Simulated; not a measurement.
## Ca₄Mg₃H₁₄: ⁴³Ca NMR of the central transition

Cell: a Materials Project structure (computed, not necessarily an observed phase), atoms as given.

```cif
data_Ca4Mg3H14
_symmetry_space_group_name_H-M 'P-62m'
_symmetry_Int_Tables_number 189
_cell_length_a 6.2395
_cell_length_b 6.2395
_cell_length_c 6.8603
_cell_angle_alpha 90.000
_cell_angle_beta 90.000
_cell_angle_gamma 120.000
loop_
_atom_site_label
_atom_site_type_symbol
_atom_site_symmetry_multiplicity
_atom_site_Wyckoff_symbol
_atom_site_fract_x
_atom_site_fract_y
_atom_site_fract_z
Ca1 Ca 2 e 0.0000 0.0000 0.7351
Ca3 Ca 2 d 0.6667 0.3333 0.5000
Mg Mg 3 f 0.4463 0.4463 0.0000
H8 H 6 i 0.3887 0.3887 0.7237
H14 H 3 g 0.7372 0.7372 0.5000
H17 H 3 f 0.7707 0.7707 0.0000
H20 H 2 c 0.6667 0.3333 0.0000
```

One atom of each set is listed.

The numbers come from a DFT calculation (r2SCAN, plane waves and PAW, scalar-relativistic, 500 eV cutoff, Γ-centred 5×5×4 k-points, Fermi–Dirac smearing 0.02 eV).

⁴³Ca has I = 7/2 and Q = -40.80 mb (Pyykkö 2018); at 21.1 T its Larmor frequency is ν₀ = 60.5 MHz. Only the quadrupole interaction is simulated: positions count from each site's isotropic chemical shift, and J coupling is left out, as are shift anisotropy and dipolar coupling, which fast spinning averages.

Question: Give C_Q, η, the quadrupolar product P_Q = |C_Q|(1 + η²/3)^½, the second-order isotropic shift and the breadth of the pattern (fast magic-angle spinning) for each Ca site.

Answer: 

```csv
site,first shell,C_Q (MHz),η,P_Q (MHz),δ_QIS (ppm),breadth (kHz)
Ca1,9 H at 2.30–2.43 Å,1.27,0.00,1.27,-1.12,0.145
Ca3,9 H at 2.33–2.47 Å,-2.44,0.00,2.44,-4.13,0.536
```

δ_QIS = −(ν_Q²/30ν₀²)[I(I+1) − 3/4](1 + η²/3) × 10⁶ ppm with ν_Q = 3|C_Q|/[2I(2I−1)]; it falls as 1/B₀² in ppm, and the breadth as 1/B₀ in kHz.

An axis of threefold or higher order runs through Ca1 and Ca3, so V_zz lies along it and η is zero.

Timing: the run behind this (21 atoms in its input) took 47 s of wall time on one thread of Arm Neoverse V2. The command was `dft run input.yaml --threads 1 --pin off --max-ram 2560MiB --backend cpu --events-out ev --progress --plain --runs-dir out`. The host was shared, so the time is rough. The program was a development build.
